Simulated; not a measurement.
## Structures of SrAlSiH: which is lowest?

Plane-wave DFT with scalar-relativistic PAW potentials, cutoff 420 eV, Γ-centred meshes chosen by cell and gap, Gaussian smearing with energies taken to zero width. Every cell was relaxed (cell and atoms) in a run of its own, within the symmetry of its start. Functional: PBE.

Relaxed structures (starts from databases or built by putting these elements on another compound's sites):
A. P4/nmm, 8 atoms in the computed cell, a = 4.119 Å, c = 9.089 Å; sites (symmetry × multiplicity) Sr 4mm × 2, Al -4m2 × 2, Si 4mm × 2, H -4m2 × 2; start: built
B. P3m1, 4 atoms in the computed cell, a = 4.231 Å, c = 4.947 Å; sites (symmetry × multiplicity) Sr 3m. × 1, Al 3m. × 1, Si 3m. × 1, H 3m. × 1; start: database

Rank them by energy. Could pressure change the order?

| structure | group | E − E(lowest) (meV/atom) | V (Å³/atom) | gap on mesh (eV) |
| --- | --- | --- | --- | --- |
| B | P3m1 | 0.0 | 19.17 | 0.61 |
| A | P4/nmm | 30 | 19.27 | 0.00 |

B is lowest, 30 meV/atom under A. The lowest is also the densest of these, so pressure wouldn't bring one of the others in at first order. Other structures may lie lower than all of these, and vibrations aren't counted.

An odd mesh misses points on the zone edge, so a gap read on it can be too wide.

Of two timed runs behind this (PBE cell relaxation; inputs of 4 to 8 atoms), the shorter took 68 s of wall time and the longer 1.8 min, on one thread of Arm Neoverse V2 (where recorded). Launch command of the longer: `dft run input.yaml --threads 1 --pin off --max-ram 2560MiB --backend cpu --events-out ev --progress --plain --runs-dir out`. Some hosts were shared, and the program was a development build.
